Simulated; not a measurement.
**Li₃Sb: where the heat goes in a short trajectory**

The calculation used DFT PBEsol, scalar-relativistic, plane waves, PAW. Cutoff 420 eV, shifted (0.5, 0.5, 0.5 steps) 2×2×2 k-points, Fermi–Dirac smearing of 0.069 eV. The mesh is coarse. No spin polarisation.

16 atoms start on the lattice sites below (V = 287.8 Å³, 1.02 times the source cell's; static pressure -1.69 GPa, largest force component 0.00 eV/Å) with velocities drawn for 800 K; Nosé–Hoover thermostat aiming at the same temperature, fixed cell, 45 steps of 0.75 fs.

```yaml
crystal:
  lattice:
    - [6.60244, 0.00000, 0.00000]
    - [0.00000, -6.60244, 0.00000]
    - [0.00000, 0.00000, -6.60244]
  atoms:
    - { symbol: Li, position: [0.50000, 0.00000, 0.00000] }
    - { symbol: Li, position: [0.00000, 0.50000, 0.00000] }
    - { symbol: Li, position: [0.00000, 0.00000, 0.50000] }
    - { symbol: Li, position: [0.50000, 0.50000, 0.50000] }
    - { symbol: Li, position: [0.25000, 0.25000, 0.25000] }
    - { symbol: Li, position: [0.75000, 0.75000, 0.25000] }
    - { symbol: Li, position: [0.75000, 0.25000, 0.75000] }
    - { symbol: Li, position: [0.25000, 0.75000, 0.75000] }
    - { symbol: Li, position: [0.75000, 0.75000, 0.75000] }
    - { symbol: Li, position: [0.25000, 0.25000, 0.75000] }
    - { symbol: Li, position: [0.25000, 0.75000, 0.25000] }
    - { symbol: Li, position: [0.75000, 0.25000, 0.25000] }
    - { symbol: Sb, position: [0.00000, 0.50000, 0.50000] }
    - { symbol: Sb, position: [0.50000, 0.00000, 0.50000] }
    - { symbol: Sb, position: [0.50000, 0.50000, 0.00000] }
    - { symbol: Sb, position: [0.00000, 0.00000, 0.00000] }
```

```
t (fs) T (K) kinetic energy (meV/atom) potential energy over the first frame (meV/atom) P with the kinetic part (GPa)
   0.0    800                       96.9                                               0.0                          -1.07
   2.2    790                       95.7                                               1.3                          -1.06
   4.5    759                       92.0                                               5.0                          -1.01
   6.8    710                       86.1                                              10.9                          -0.94
   9.0    647                       78.4                                              18.6                          -0.84
  11.2    572                       69.3                                              27.7                          -0.73
  13.5    492                       59.6                                              37.4                          -0.60
  15.8    413                       50.0                                              47.1                          -0.48
  18.0    340                       41.3                                              55.9                          -0.36
  20.2    281                       34.1                                              63.2                          -0.26
  22.5    239                       29.0                                              68.4                          -0.18
  24.8    218                       26.4                                              71.1                          -0.13
  27.0    217                       26.3                                              71.3                          -0.10
  29.2    237                       28.7                                              69.0                          -0.10
  31.5    272                       33.0                                              64.9                          -0.11
  33.8    320                       38.8                                              59.3                          -0.14
```

T counts 3N − 3 degrees of freedom. Means over every step of the second half, not only the rows shown: T = 263 K, kinetic energy 31.9 meV/atom, potential energy 65.7 meV/atom, P = -0.17 GPa.

Question: Does the potential energy follow equipartition for harmonic vibrations?

Answer: In a harmonic crystal each vibration holds as much potential as kinetic energy on average, here 31.9 meV/atom. The run has 65.7, a ratio of 2.06. All modes start in phase at zero potential energy, and slow ones that pass their first turning point in this window can alone give an excess; anharmonic motion or disorder setting in would add to it. So short a run gives a rough mean. T is still well under the temperature that the thermostat aims for.

Question: Split the rise of pressure into the kinetic part and the rest. Can a thermal Grüneisen parameter be estimated?

Answer: The program counts the kinetic part as N k_B T/V = 0.20 GPa. The pressure lies 1.51 GPa over the static one in all, so the forces add 1.31 GPa. The potential energy lies far over its harmonic share. So short a run, begun with all modes in phase, can do that alone, and strong anharmonicity or disorder would add to it; no γ is drawn.

Cost: 1 run of about 6.4 core-minutes (earlier runs that led there not counted), on Arm Neoverse N1 (shared hosts).